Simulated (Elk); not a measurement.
Files that Elk wrote for HfCo, in atomic units. The calculation used DFT, PBE, all-electron APW+lo, Dirac cores, scalar-relativistic bands (Elk 11.2.3 with local patches).

```xyz
2
Lattice="3.1640 0.0000 0.0000 0.0000 3.1640 0.0000 0.0000 0.0000 3.1640" Properties=species:S:1:pos:R:3 pbc="T T T"
Hf    1.5820    1.5820    1.5820
Co    0.0000    0.0000    0.0000
```

The cell comes from COD entry 1525530, which wasn't checked; take it as a given geometry.

The runs use a Γ-centred 9×9×9 k mesh, Fermi–Dirac smearing of 0.0272 eV, R·Kmax = 8 on the mean sphere radius, lmax = 10, spin-polarised from start moments Co2 up, ending with a cell moment of 0.33 μB; no run of a second program bears this one out, and levels, gaps and moments can depend on Elk's basis and start.

LSJ.OUT

```
Expectation values are computed only over the muffin-tin
Species : 1 (Hf)
 atom : 1
  L :   0.5336676029E-18 -0.1743124923E-17  0.1330988610E-14
  S :    0.000000000       0.000000000     -0.2905840108E-01
  J :   0.5336676029E-18 -0.1743124923E-17 -0.2905840108E-01
Species : 2 (Co)
 atom : 1
  L :  -0.1050991974E-17  0.4748429178E-17  0.4443869419E-15
  S :    0.000000000       0.000000000      0.2187853052    
  J :  -0.1050991974E-17  0.4748429178E-17  0.2187853052
```

EVALCORE.OUT

```
Species :    1 (Hf), atom :    1
 n =  1, l =  0, k =  1 :   -2395.571536    
 n =  2, l =  0, k =  1 :   -408.9625345    
 n =  2, l =  1, k =  1 :   -390.5278941    
 n =  2, l =  1, k =  2 :   -346.7231088    
 n =  3, l =  0, k =  1 :   -92.74858671    
 n =  3, l =  1, k =  1 :   -84.58451409    
 n =  3, l =  1, k =  2 :   -75.19634997    
 n =  3, l =  2, k =  2 :   -61.39538955    
 n =  3, l =  2, k =  3 :   -59.34807274    
 n =  4, l =  0, k =  1 :   -18.23703843    
 n =  4, l =  1, k =  1 :   -14.89319598    
 n =  4, l =  1, k =  2 :   -12.74487656    
 n =  4, l =  2, k =  2 :   -7.253985377    
 n =  4, l =  2, k =  3 :   -6.860565443    
Species :    2 (Co), atom :    1
 n =  1, l =  0, k =  1 :   -278.3280267    
 n =  2, l =  0, k =  1 :   -32.37135358    
 n =  2, l =  1, k =  1 :   -27.99477502    
 n =  2, l =  1, k =  2 :   -27.44994703    
 n =  3, l =  0, k =  1 :   -3.101497155
```

LINENGY.OUT

```
Species : 1 (Hf), atom : 1
 APW functions :
  l = 0, energy derivative = 0 :   0.1500000000    
  l = 1, energy derivative = 0 :   0.1500000000    
  l = 2, energy derivative = 0 :   0.1500000000    
  l = 3, energy derivative = 0 :   0.1500000000    
  l = 4, energy derivative = 0 :   0.1500000000    
  l = 5, energy derivative = 0 :   0.1500000000    
  l = 6, energy derivative = 0 :   0.1500000000    
  l = 7, energy derivative = 0 :   0.1500000000    
  l = 8, energy derivative = 0 :   0.1500000000    
  l = 9, energy derivative = 0 :   0.1500000000    
  l = 10, energy derivative = 0 :   0.1500000000    
 local-orbital functions :
  l.o. = 1, l = 0, energy derivative = 0 :   0.1500000000    
  l.o. = 1, l = 0, energy derivative = 1 :   0.1500000000    
  l.o. = 2, l = 1, energy derivative = 0 :   0.1500000000    
  l.o. = 2, l = 1, energy derivative = 1 :   0.1500000000    
  l.o. = 3, l = 2, energy derivative = 0 :   0.1500000000    
  l.o. = 3, l = 2, energy derivative = 1 :   0.1500000000    
  l.o. = 4, l = 3, energy derivative = 0 :   0.1500000000    
  l.o. = 4, l = 3, energy derivative = 1 :   0.1500000000    
  l.o. = 5, l = 3, energy derivative = 0 :   0.1500000000    
  l.o. = 5, l = 3, energy derivative = 0 :  -0.5379404788E-01
  l.o. = 6, l = 0, energy derivative = 0 :   0.1500000000    
  l.o. = 6, l = 0, energy derivative = 0 :   -1.893341346    
  l.o. = 7, l = 1, energy derivative = 0 :   0.1500000000    
  l.o. = 7, l = 1, energy derivative = 0 :  -0.7342312071    
  l.o. = 8, l = 3, energy derivative = 0 :   0.1500000000    
  l.o. = 8, l = 3, energy derivative = 1 :   0.1500000000    
  l.o. = 8, l = 3, energy derivative = 2 :   0.1500000000    
Species : 2 (Co), atom : 1
 APW functions :
  l = 0, energy derivative = 0 :   0.1500000000    
  l = 1, energy derivative = 0 :   0.1500000000    
  l = 2, energy derivative = 0 :   0.1500000000    
  l = 3, energy derivative = 0 :   0.1500000000    
  l = 4, energy derivative = 0 :   0.1500000000    
  l = 5, energy derivative = 0 :   0.1500000000    
  l = 6, energy derivative = 0 :   0.1500000000    
  l = 7, energy derivative = 0 :   0.1500000000    
  l = 8, energy derivative = 0 :   0.1500000000    
  l = 9, energy derivative = 0 :   0.1500000000    
  l = 10, energy derivative = 0 :   0.1500000000    
 local-orbital functions :
  l.o. = 1, l = 0, energy derivative = 0 :   0.1500000000    
  l.o. = 1, l = 0, energy derivative = 1 :   0.1500000000    
  l.o. = 2, l = 1, energy derivative = 0 :   0.1500000000    
  l.o. = 2, l = 1, energy derivative = 1 :   0.1500000000    
  l.o. = 3, l = 2, energy derivative = 0 :   0.1500000000    
  l.o. = 3, l = 2, energy derivative = 1 :   0.1500000000    
  l.o. = 4, l = 1, energy derivative = 0 :   0.1500000000    
  l.o. = 4, l = 1, energy derivative = 0 :   -1.752398200    
  l.o. = 5, l = 2, energy derivative = 0 :   0.1500000000    
  l.o. = 5, l = 2, energy derivative = 0 :   0.3699633199    
  l.o. = 6, l = 2, energy derivative = 0 :   0.1500000000    
  l.o. = 6, l = 2, energy derivative = 1 :   0.1500000000    
  l.o. = 6, l = 2, energy derivative = 2 :   0.1500000000
```

Question: The reference level, the Fermi level, lies at 0.38475 Ha. How far below it, in eV, is the 4s level of the first atom?

Answer: 506.72 eV.

The Elk run behind this (2 atoms in its input) took 2.2 min on one thread (processor not recorded).
